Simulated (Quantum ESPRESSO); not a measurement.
# BaTi2Bi2O under changes of volume

One of the cells (24.577 Å³/atom); the others are scaled copies at fixed shape and fractional positions:

```
Bi Ba Ti O
1.0
     4.11531    0.00000    0.00000
     0.00000    4.11531    0.00000
     0.00000    0.00000    8.70728
Bi Ba Ti O
2 1 2 1
Direct
  0.00000 0.00000 0.75244
  0.00000 0.00000 0.24756
  0.50000 0.50000 0.50000
  0.50000 0.00000 0.00000
  0.00000 0.50000 0.00000
  0.50000 0.50000 0.00000
```

The cell comes from a database or a generator and needn't be the stable form of this composition.

```yaml
Program: Quantum ESPRESSO 7.5
Functional: LDA
Potentials_or_basis: PseudoDojo 0.4.1 SR LDA standard
Cutoff: 1143 eV
Density_cutoff: 4572 eV
k_mesh: 7 × 7 × 3
Occupations: fermi-dirac, width 0.05 eV
Spin: no spin polarisation
```

| volume (Å³/atom) | energy over the lowest point (meV/atom) | pressure (GPa) |
| --- | --- | --- |
| 23.103 | 0.00 | -1.7 |
| 23.594 | 7.72 | -3.3 |
| 24.086 | 20.17 | -4.7 |
| 24.577 | 36.81 | -6.0 |
| 25.069 | 57.18 | -7.2 |
| 25.561 | ? | ? |
| 26.052 | 107.50 | -9.1 |

What does the run at 25.561 Å³/atom give?

Energy over the lowest point 80.87 meV/atom; pressure -8.2 GPa.

Worked out: A Birch-Murnaghan fit of order 3 (a polynomial in V^(-2/3)) to the other rows has its minimum at 22.65 Å³/atom, just outside them, with B0 = V·E''(V) = 89 GPa and B' = 4.4 at fixed shape and positions, which overstates the stiffness. It gives 80.90 meV/atom at 25.561 Å³/atom, against the run's 80.87, and -dE/dV = -8.2 GPa, against -8.2.

Energies are extrapolated to zero smearing.

Caveats: this release of the barium file is off.

Time and hardware: 7 timed runs behind this (LDA single point; inputs of 6 atoms) took 72 to 87 s of wall time each (median 83 s), on 2 MPI ranks of Intel Xeon 6975P-C (Granite Rapids). Launch command: `OMP_NUM_THREADS=1 mpirun -n 2 pw.x -nk 2 -in pw.in > pw.out`. The hosts were shared with other jobs, which can slow a run.
